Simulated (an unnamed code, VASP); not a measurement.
**One calculation of RbCl, two programs**

```
Rb Cl
1.0
     3.78468    0.00000    0.00000
     0.00000    3.78468    0.00000
     0.00000    0.00000    3.78468
Rb Cl
1 1
Direct
  0.00000 0.00000 0.00000
  0.50000 0.50000 0.50000
```

Measurements of this composition are mostly on another form, of space group No. 225.

Alike in both runs: functional LDA; k mesh 6 × 6 × 6; occupations gaussian, width 0.02 eV; no spin polarisation.

The unnamed code relaxed the structure, and its values are those at the end. VASP's run is a single point on that final structure, the one shown.

|  | VASP | unnamed code |
| --- | --- | --- |
| version | VASP 6.6.1 | unnamed code |
| potentials or method | VASP PAW LDA potentials, release 64 (Rb_sv, Cl) | scalar-relativistic, plane waves, PAW |
| plane-wave cutoff (eV) | 520 | 420 |
| valence electrons in the cell | 16 | 16 |

|  | VASP | unnamed code | unnamed code less VASP |
| --- | --- | --- | --- |
| gap on the k mesh at the Fermi level (eV) | 5.12 | 5.10 | -0.013 |
| least direct gap on the mesh (eV) | 5.19 | 5.18 | -0.014 |
| pressure (GPa) | 0.1 | 0.0 | -0.06 |

A k mesh can miss the band edges. Expect the measured gap to be larger: semilocal functionals such as LDA lack the derivative discontinuity.
